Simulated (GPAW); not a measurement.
Runs of GPAW 26.7.0 on CsBr. Symmetry: Fm-3m, No. 225, cubic system. The conventional cell has a = 7.322 Å, b = 7.322 Å, c = 7.322 Å, α = 90.00°, β = 90.00°, γ = 90.00°. Cs (site symmetry m-3m) has 6 Br at 3.66 Å as nearest neighbours. Br (site symmetry m-3m) has 6 Cs at 3.66 Å as nearest neighbours. The cell comes from a database or a generator and needn't be the stable form of this composition.

| task | level | potentials or basis | cell | k mesh | cutoff (eV) | smearing | maxiter | eigensolver | convergence | supercell | supercell k mesh | other keys | mesh quality | gap on the mesh (eV) | pressure (GPa) |
| --- | --- | --- | --- | --- | --- | --- | --- | --- | --- | --- | --- | --- | --- | --- | --- |
| electron localisation function | vdW-DF-cx | GPAW PAW data sets (gpaw-data 1.2.1), pw | as given | 4 × 4 × 4 | 510 | fermi-dirac 0.01 eV | 150 | - | - | - | - | - | coarse | 4.43 | - |
| phonons | revTPSS+D3(BJ) | GPAW PAW data sets (gpaw-data 1.2.1), newer versions, pw | atoms relaxed | 3 × 3 × 3 | 510 | fermi-dirac 0.05 eV | 75 | davidson | density=1e-06 eigenstates=1e-09 | 1 × 1 × 1 | 3 × 3 × 3 | several, not listed | coarse | (a) | -0.5 |
| Born charges | vdW-DF-cx | GPAW PAW data sets (gpaw-data 1.2.1), pw | atoms relaxed | 4 × 4 × 4 | 510 | fermi-dirac 0.01 eV | 150 | - | density=1e-06 eigenstates=1e-09 | - | - | - | coarse | 4.43 | - |
| Born charges | TPSS | GPAW PAW data sets (gpaw-data 1.2.1), newer versions, pw | relaxed | 3 × 3 × 3 | 510 | fermi-dirac 0.01 eV | 150 | davidson | density=1e-06 eigenstates=1e-09 | - | - | - | coarse | 4.78 | 0.0 |
| density of states | LDA | the program's PAW data sets (release 1.2.1) made for this functional, newer versions, pw | as given | 6 × 6 × 6 | 600 | fermi-dirac 0.05 eV | 150 | - | - | - | - | - | not flagged | 3.94 | -1.5 |

Alike in all rows: no spin polarisation.

Problem. Estimate the missing entries.

Solution. (a) 4.84.

Caveats: some runs use coarse meshes; spin-orbit coupling is left out, which moves the levels of the heavy elements; the PAW data sets were made with another functional, which shifts forces and pressure a little (some runs); the cutoff is short for stress and forces, so pressures can be off by a GPa or more (some runs); the LO-TO splitting is left out (some runs).

A k mesh can miss the band edges, and the runs leave out spin-orbit coupling on Br, Cs.

Runs at the PBE level aren't shown here.

Cost: 5 timed runs behind this took 11 s to 10 min of wall time each (median 99 s), on one thread of Arm Neoverse V1. Among them: revTPSS+D3(BJ) phonon run, 99 s. The hosts were shared with other jobs, which can slow a run.
